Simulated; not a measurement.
**BaGaGeH: strain and displacement**

```
Ba Ga Ge H
1.0
     4.37580    0.00000    0.00000
    -2.18790    3.78955    0.00000
     0.00000    0.00000    5.26870
Ba Ga Ge H
1 1 1 1
Direct
  0.33333 0.66667 0.00000
  0.00000 0.00000 0.55060
  0.66667 0.33333 0.44630
  0.00000 0.00000 0.88300
```

Atoms are numbered in the order listed.

The geometry is COD entry 4124024, unchecked; take it as a test cell.

No spin–orbit coupling, which matters for the heavy atoms here.

Theory: DFT, PBEsol, all-electron PAW with datasets made for the crystal, scalar-relativistic.

Sampling and basis: a Γ-centred 8×8×6 k mesh, Fermi–Dirac smearing of 0.02 eV, cutoff 360 eV (chosen by the program for this cell), no spin polarisation.

The unchanged cell is at -2.72 GPa.

x, y and z are the Cartesian axes of the cell as listed; fractional coordinates follow a strain, and an engineering shear is twice the off-diagonal strain component.

Vzz stands for the principal value of largest size of the field-gradient tensor, whatever its axis.

Spin–orbit coupling is left out, which moves gradients at and beside heavy atoms by some per cent and at worst by a factor of two.

**Question.** One change gave: energy change +2 meV/atom; stress change (xx, yy, zz, yz, xz, xy) -0.29, 0.36, 0.06, 0.71, 0.38, 0.57 GPa, compression positive; change of the force on Ge3 (-0.009, -0.039, -0.004) eV/Å; Vzz in 10²¹ V/m²: Ba1 4.74 → 4.86 (η = 0.37), Ga2 2.21 → 2.20 (η = 0.32), Ge3 -8.07 → -8.18 (η = 0.12), H4 0.35 → 0.35 (η = 0.03). Which change was it?
A. equal xy, yz and zx engineering shear strains of +2 %
B. equal xy, yz and zx engineering shear strains of -1 %
C. equal xy, yz and zx engineering shear strains of -2 %
D. equal xy, yz and zx engineering shear strains of +1 %

**Answer.** C. For equal xy, yz and zx engineering shear strains of -1 %: energy change under 1 meV/atom; stress change (xx, yy, zz, yz, xz, xy) -0.15, 0.17, 0.02, 0.35, 0.19, 0.28 GPa, compression positive; change of the force on Ge3 (-0.003, -0.019, -0.002) eV/Å; Vzz in 10²¹ V/m²: Ba1 4.74 → 4.76 (η = 0.19), Ga2 2.21 → 2.20 (η = 0.16), Ge3 -8.07 → -8.11 (η = 0.06), H4 0.35 → 0.35 (η = 0.01). For equal xy, yz and zx engineering shear strains of +1 %: energy change under 1 meV/atom; stress change (xx, yy, zz, yz, xz, xy) 0.16, -0.14, 0.02, -0.35, -0.20, -0.29 GPa, compression positive; change of the force on Ge3 (0.002, 0.020, -0.001) eV/Å; Vzz in 10²¹ V/m²: Ba1 4.74 → 4.76 (η = 0.19), Ga2 2.21 → 2.20 (η = 0.16), Ge3 -8.07 → -8.11 (η = 0.06), H4 0.35 → 0.35 (η = 0.01). For equal xy, yz and zx engineering shear strains of +2 %: energy change +2 meV/atom; stress change (xx, yy, zz, yz, xz, xy) 0.33, -0.26, 0.06, -0.69, -0.40, -0.57 GPa, compression positive; change of the force on Ge3 (0.004, 0.040, -0.004) eV/Å; Vzz in 10²¹ V/m²: Ba1 4.74 → 4.86 (η = 0.37), Ga2 2.21 → 2.19 (η = 0.34), Ge3 -8.07 → -8.18 (η = 0.13), H4 0.35 → 0.35 (η = 0.03).

Time and hardware: 5 timed runs behind this (inputs of 4 atoms) took 76 s to 1.8 min of wall time each (median 94 s), on one thread of Arm Neoverse V2 or Intel Xeon 6975P-C (Granite Rapids). Launch command: `dft run input.yaml --threads 1 --pin off --max-ram 4096MiB --backend cpu --events-out ev --progress --plain --runs-dir out`. The hosts were shared, and the program was a development build.
